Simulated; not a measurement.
Ionic part of the dielectric constant of NiO2, mode by mode

Computed with DFT PBE+D3(BJ), scalar-relativistic, plane waves, PAW. Plane waves to 420 eV; Γ-centred k mesh 12×12×6; fixed occupations. No spin polarisation. Phonons by linear response, acoustic sum rule imposed.

Symmetry: R-3m, No. 166, trigonal system. The conventional cell has a = 2.813 Å, b = 2.813 Å, c = 13.432 Å, α = 90.00°, β = 90.00°, γ = 120.00°. Ni (site symmetry -3m) is surrounded by 6 O at 1.88 Å. O (site symmetry 3m) is surrounded by 3 Ni at 1.88 Å.

The primitive cell has V = 30.69 Å³ and ε∞,xx = 15.259. Each polar mode adds Δε = (4.92064×10⁷/V)·S/ν² along x, with S its oscillator strength in e²/amu, ν in cm⁻¹ and V in Å³.

Task: From these modes, find each Δε and ε0,xx.
```
ν (cm⁻¹) S_xx (e²/amu)
   555.2         0.6948
```

Result:
| ν (cm⁻¹) | Δε |
| --- | --- |
| 555.2 | 3.61 |

The sum is 3.614, so ε0,xx = 18.87; the run's tensor has 18.87.

Task: Where do the longitudinal modes lie for a wave vector along x?

Result: At 617 cm⁻¹. The Lyddane–Sachs–Teller product Π(ν_LO/ν_TO)² = 1.24 matches ε0/ε∞ = 1.24.

Cost: 1 run of about 6.7 core-minutes, on Intel Xeon Processor @ 2.70GHz (shared hosts).

The in-plane static response is mainly electronic: ε∞,xx is 15.259, while the lattice adds only 3.61. All of that lattice part comes from the E_u vibration, in which the nickel layer moves against the two oxygen layers. Symmetry leaves no other polar optical mode along x. Its stiff Ni–O bonds keep the frequency high and so limit the ionic polarisability, even though the mode carries a sizeable oscillator strength.

The large electronic term probably reflects strong Ni 3d–O 2p covalency and low-energy transitions into the empty e_g-derived bands. A semilocal functional tends to place these too low, so ε∞ is likely overestimated. The same electronic screening weakens the long-range field of the vibration and holds the longitudinal mode down to 617 cm⁻¹; with weaker screening and unchanged oscillator strength it would lie higher. With a single polar mode, the Lyddane–Sachs–Teller agreement confirms internal consistency, not the accuracy of either dielectric constant.
